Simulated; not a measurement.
**HfTe2: the effect of exact exchange**

HfTe2:

```
Hf Te
1.0
     3.99240    0.00000    0.00000
    -1.99620    3.45752    0.00000
     0.00000    0.00000    7.03236
Hf Te
1 2
Direct
  0.00000 0.00000 0.00000
  0.66667 0.33333 0.75270
  0.33333 0.66667 0.24730
```

The cell is a database's computed one.

Alike in all runs:

* Program: an electronic-structure code
* Task: single point
* Functional: HSE06 form with a typed share of exact exchange
* Potentials or basis: built-in PAW
* Cutoff: 420 eV (not typed: the program's choice for these potentials)
* k mesh: 4 × 4 × 2
* Occupations: fermi-dirac, width 0.05 eV
* Spin: no spin polarisation

Q: One run gave: pressure 0.7 GPa; largest force 0.04 eV/Å. Which exact exchange did it use?
A. 0.3
B. 0.4
C. 0.5
D. 0.25

A: A.

| exact exchange | pressure (GPa) | largest force (eV/Å) |
| --- | --- | --- |
| 0.25 | 0.6 | 0.02 |
| 0.3 | 0.7 | 0.04 |
| 0.4 | 0.6 | 0.12 |
| 0.5 | 0.4 | 0.18 |

Caveats: all runs use coarse meshes; the PAW data sets come from PBE, with cores solved anew for the run's functional, which leaves a small shift of forces and pressure; the thresholds are loose for stress.

Timing: 4 timed runs behind this (inputs of 3 atoms) took 21 to 24 s of wall time each, on 2 threads of Arm Neoverse V2. Launch command: `dft run input.yaml --threads 2 --pin off --max-ram 5632MiB --backend cpu --events-out ev --progress --plain --runs-dir out`. The hosts were shared, and the program was a development build.
